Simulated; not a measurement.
Calculated ¹¹⁹Sn Mössbauer parameters for Ta₂Sn₂O₇

Cell: an entry of the Crystallography Open Database (COD) whose atoms were relaxed with PBE, the cell held.

Space group Fd-3m:1 (No. 227); a = 10.4700 Å.

| site | Wyckoff | site symmetry | x | y | z |
| --- | --- | --- | --- | --- | --- |
| Ta | 16d | .-3m | 0.1250 | 0.1250 | 0.6250 |
| Sn | 16c | .-3m | 0.6250 | 0.6250 | 0.1250 |
| O9 | 8a | -43m | 0.5000 | 0.5000 | 0.0000 |
| O11 | 48f | 2.mm | 0.1912 | 0.5000 | 0.0000 |

One atom of each set is listed; the run and its k-mesh use a cell of 22 atoms with edges of 7.40, 7.40, 7.40 Å.

Computed with an electronic-structure code: DFT, PBE, plane waves and PAW, scalar-relativistic, 420 eV cutoff, Γ-centred 4×4×4 k-points, Fermi–Dirac smearing 0.01 eV.

Isomer shifts (against SnO₂) follow from the electron density at the nucleus, δ = α(ρ − ρ₀), with α = 0.099 mm s⁻¹ a₀³ and ρ₀ = 183191.44 a₀⁻³ from a line fitted to 8 measured compounds at this level of theory (rms miss 0.12 mm/s). ΔE_Q = ½eQV_zz(1 + η²/3)^½ with Q = -0.132 b for the 23.9 keV state.

(1) Where do the absorption lines lie?

Results:

(1) Sn (4 atoms a cell): δ = 4.24, |ΔE_Q| = 2.16 mm/s, a doublet at 3.16 and 5.32 mm/s.

At this cell the PBE pressure is 12 GPa, so with PBE the cell would grow if it were relaxed. The entry's cell may itself be off. Without spin–orbit coupling (the program notes it for Sn) the gradients can shift by some per cent, and by up to a factor of two, as the program warns. Shifts outside the range of the fitted compounds (-0.5 to 3.2 mm/s for Sn) are extrapolations.

The relaxation (4 steps) took 39 s of wall time (2.4 min of CPU time) and 1.2 GiB at its peak, on 4 threads of Arm Neoverse N1 (aarch64; 36 cores open to the job, memory cap 8.0 GiB, no GPU), a shared host with a load of 0.9 a core.
